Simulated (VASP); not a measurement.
Set up this calculation in VASP 6.6.1, as the native input.

```
Task                   : single point
Functional             : PBE
Dispersion             : D3(BJ)
Potentials or basis    : VASP PAW PBE potentials, release 64 (B, N)
Cutoff                 : 520 eV
k mesh                 : 12 × 12 × 6
Occupations            : gaussian, width 0.05 eV
Spin                   : no spin polarisation
Dipole correction      : no
Further INCAR settings : ALGO = Fast; EDIFF = 1e-06; NBANDS = 16
```

The structure of BN lies in POSCAR:

```
BN
1.0
    2.3966400134      0.0000000000      0.0000000000
   -1.1983200067      2.0755511354      0.0000000000
    0.0000000000      0.0000000000      3.9712029890
B N
2 2
Direct
    0.6666666667      0.3333333333      0.0008790203
    0.3333333333      0.6666666667      0.5008790203
    0.6666666667      0.3333333333      0.3741209797
    0.3333333333      0.6666666667      0.8741209797
```

Measurements of this composition are mostly on another form, of space group No. 194.

The input as run:

INCAR

```
ALGO = Fast
EDIFF = 1E-6
ENCUT = 520
GGA = PE
ISIF = 2
ISMEAR = 0
IVDW = 12
LASPH = T
LCHARG = F
LREAL = F
LWAVE = F
NBANDS = 16
NELM = 100
PREC = Accurate
SIGMA = 0.05
```

KPOINTS

```
k-points
0
Gamma
  12 12 6
```

Potentials or basis: VASP PAW PBE potentials, release 64 (B, N).

Launch:

```bash
$ cat potpaw_PBE.64/B/POTCAR potpaw_PBE.64/N/POTCAR > POTCAR
$ mpirun -np 1 vasp_std > vasp.out
```

Results of the run:

| Quantity | Value |
| --- | --- |
| Pressure | 92.1 GPa |
| Band gap on the k mesh | 4.72 eV, indirect (least direct gap 9.08 eV) |
| Dispersion energy per atom | -0.250 eV |

Caveat: the pressure on the cell as given is tens of GPa.

Wall time 24 s on 1 thread of Intel(R) Xeon(R) Platinum 8488C (Sapphire Rapids), with other jobs on the host, peak memory 0.15 GiB.
